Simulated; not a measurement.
Crystal: LaGe3Ir.

```
CELL_PARAMETERS angstrom
-2.22362 2.22362 5.05176
2.22362 -2.22362 5.05176
2.22362 2.22362 -5.05176
ATOMIC_POSITIONS crystal
Ir 0.24782 0.24531 0.00481
La 0.58144 0.57192 0.00042
Ge 0.99772 0.00892 0.00232
Ge 0.85169 0.34264 0.50875
Ge 0.33424 0.84759 0.49385
```

The cell is a database's computed one.

The cell isn't the ideal one: atoms moved at random, drawn with an rms of 0.05 Å.

Below is the output of the program for this cell. Logs are shortened: lines on timing, memory, paths and dates and some standing lists are left out, and cuts for length are marked.

```text
Warning: RAYON_NUM_THREADS=2 ignored (pool sized by the plan → 2); use --threads N
Engine: dft, aarch64-unknown-linux-gnu
Pseudopotentials: kind: paw
Pseudopotential: Ir, paw, valence charge 17, recommended cutoff 420 eV (normal), Ir.paw
Pseudopotential: La, paw, valence charge 11, recommended cutoff 420 eV (normal), La.paw
Pseudopotential: Ge, paw, valence charge 14, recommended cutoff 420 eV (normal), Ge.paw
Functional definition: PBE
  parameter kappa = 0.804
  parameter beta = 0.06672455060314922
  exchange = pbe_x(kappa = kappa, mu = beta*pi^2/3)
  correlation = pbe_c(beta = beta)
Crystal: 5 atoms, lattice volume = 99.913 Å³
Basis set: ecut = 420 eV, 1977 PW (Γ), exchange–correlation on 80×80×80 points (8 copies of the dense FFT grid, shifted against one another)
Bands: 42, of which v1, the nominal top of the filled ones, is band 35 counted from 1 (34 counted from 0)
Symmetry: 1 space group operations
Space group: P1 (ITA 1), of the structure as read, at distance tolerance 4.6e-5 Å
k-points: 260 of 512 (time reversal used)
Non-local potential: Ir, projectors of the file, l = 0: 3, l = 1: 2, l = 2: 2, l = 3: 1
Non-local potential: La, projectors of the file, l = 0: 3, l = 1: 2, l = 2: 2, l = 3: 3
Non-local potential: Ge, projectors of the file, l = 0: 2, l = 1: 2, l = 2: 3, l = 3: 1
PAW form: soft (Blöchl's): semilocal exchange-correlation on the pseudo side does not see the compensation charge
PAW one-centre angular grid: Ir, 590 points (default); XC on 64 Gauss nodes
[... 16 lines left out ...]
SCF converged after 8 iterations
Free energy (F): -31073.915545 eV
Harris-Foulkes:  -31073.915545 eV  (|F-HF|=4.17e-9)
Internal energy: -31073.903818 eV  (E = F + TS)
E sigma→0 (E₀):  -31073.909681 eV
Entropy (-TS):   -0.011726 eV (-2.345 meV/atom)
Fermi energy:    14.100995 eV
--- Per-component energies (eV) ---
  E_band       = -500.051559
  E_kinetic    = 1152.674554
  E_local      = -9024.994682  (includes V_loc(G=0)·N_el)
  E_nonlocal   = 1423.595848
  E_hartree    = 3913.253341
  E_xc         = -636.694389
  E_vxc        = -645.157059  (∫ρ·V_xc dr)
  E_paw        = -20699.092542  (= ΣΔE_a)
  E_vpaw       = -1232.673956  (= ΣTr[D̂ρ^β])
  E_aug_tail   = 0.001029  (compensation charges beyond the density's cutoff)
  E_ewald      = -7202.646977
  E_smearing   = -0.011726  (= −TS)
  E_closure    = 0.000000  (closes the sum)
  Σ components = -31073.915545   (vs F -31073.915545, Δ=0.00e0)
--- Forces (eV/Å), atoms counted from 1 ---
  atom   1  Ir     0.12936617     0.25797120    -0.82482717
  atom   2  La     0.19822822    -0.09287464     0.26060030
  atom   3  Ge    -0.22000046     0.12729729     0.19766545
  atom   4  Ge     0.08964728    -0.48732285     0.22744841
  atom   5  Ge    -0.19724324     0.19492888     0.13906248
  max |Σ_I F_I| component: 5.05e-5 eV/Å
--- Stress (GPa, compression-positive) ---
        2.928990      -0.035302      -0.155874
       -0.035302       3.118338      -0.230685
       -0.155874      -0.230685       2.219129
  P = ⅓ Tr σ = 2.7555 GPa (27.555 kbar)
--- Band table (eV; the first three rows and the last of 260) ---
  k-point 0: bands = ["-77.9561", "-34.9215", "-34.9135", "-34.8506", "-18.6527", "-10.5978", "-10.5801", "-10.5591", "-10.5568", "-10.5545", "-10.4758", "-10.4708", "-10.4545", "-10.4534", "-10.4447", "-10.3581", "-10.3397", "-10.3096", "-10.2988", "-10.2985", "-2.5116", "-2.3585", "-2.3548", "2.0048", "6.5533", "6.6246", "9.2223", "9.2300", "10.1662", "10.9550", "11.3139", "11.4705", "12.6328", "12.6420", "14.0398", "14.0687", "15.3794", "15.4316", "15.9877", "16.0381", "16.0452", "16.1769"]
  k-point 1: bands = ["-77.9561", "-34.9217", "-34.9137", "-34.8505", "-18.6497", "-10.5955", "-10.5727", "-10.5618", "-10.5564", "-10.5532", "-10.4835", "-10.4678", "-10.4587", "-10.4541", "-10.4448", "-10.3579", "-10.3388", "-10.3111", "-10.2991", "-10.2987", "-2.5063", "-2.4024", "-2.3862", "2.2824", "6.2171", "6.6287", "8.8598", "9.3630", "10.5035", "11.0937", "11.3952", "11.4608", "12.7071", "12.7603", "13.0131", "13.7417", "15.6208", "15.7335", "16.0059", "16.0140", "16.0367", "16.1900"]
  k-point 2: bands = ["-77.9561", "-34.9222", "-34.9143", "-34.8502", "-18.6427", "-10.5902", "-10.5692", "-10.5550", "-10.5547", "-10.5511", "-10.5028", "-10.4693", "-10.4594", "-10.4547", "-10.4444", "-10.3573", "-10.3355", "-10.3135", "-10.3009", "-10.2998", "-2.5229", "-2.4575", "-2.4557", "3.0071", "5.6276", "6.4529", "8.5892", "9.7073", "10.1868", "10.6674", "11.2794", "12.0797", "12.2140", "12.3707", "12.9790", "14.4381", "15.6333", "15.9116", "15.9693", "16.0131", "16.1040", "16.1684"]
  k-point 259: bands = ["-77.9561", "-34.9215", "-34.9135", "-34.8507", "-18.6511", "-10.5987", "-10.5799", "-10.5590", "-10.5568", "-10.5545", "-10.4758", "-10.4684", "-10.4544", "-10.4533", "-10.4459", "-10.3583", "-10.3391", "-10.3103", "-10.2985", "-10.2982", "-2.6543", "-2.3659", "-2.3621", "2.8298", "5.3347", "6.3787", "9.6054", "9.6265", "9.6945", "11.3602", "11.7093", "11.7201", "11.9427", "13.8269", "14.9650", "14.9777", "15.1655", "15.5685", "15.9607", "15.9840", "16.1135", "16.1196"]
```

Q: What input gives this log?

A: Single point with PBE, no spin polarisation. The files as run (others can give the same):

input.yaml
```yaml
crystal:
  lattice:
    - [-2.2236166581, 2.2236166581, 5.0517630417]
    - [2.2236166581, -2.2236166581, 5.0517630417]
    - [2.2236166581, 2.2236166581, -5.0517630417]
  atoms:
    - { symbol: Ir, position: [0.247824, 0.245306, 0.004806] }
    - { symbol: La, position: [0.581444, 0.571917, 0.00042] }
    - { symbol: Ge, position: [-0.00228, 0.008917, 0.002324] }
    - { symbol: Ge, position: [0.851686, 0.342635, 0.508746] }
    - { symbol: Ge, position: [0.334235, 0.847586, 0.493846] }
hamiltonian:
  xc: pbe
  pseudopotentials: { kind: paw }
kpoints:
  mp_grid: { grid: [8, 8, 8] }
scf:
  occupations: { method: fermi_dirac, width: 0.05 }
output:
  forces: true
  stress: true
  eigenvalues: true
```

Potentials or basis: built-in PAW.
The run is started by
```sh
$ dft run input.yaml --threads 2 --pin off --max-ram 5120MiB --backend cpu --events-out ev --progress --plain --runs-dir out
```

The PBE single point behind this (5 atoms in its input) took 68 s of wall time on 2 threads of Arm Neoverse V1, with a peak memory of 0.97 GiB. The host was shared, so the time is rough. The program was a development build.
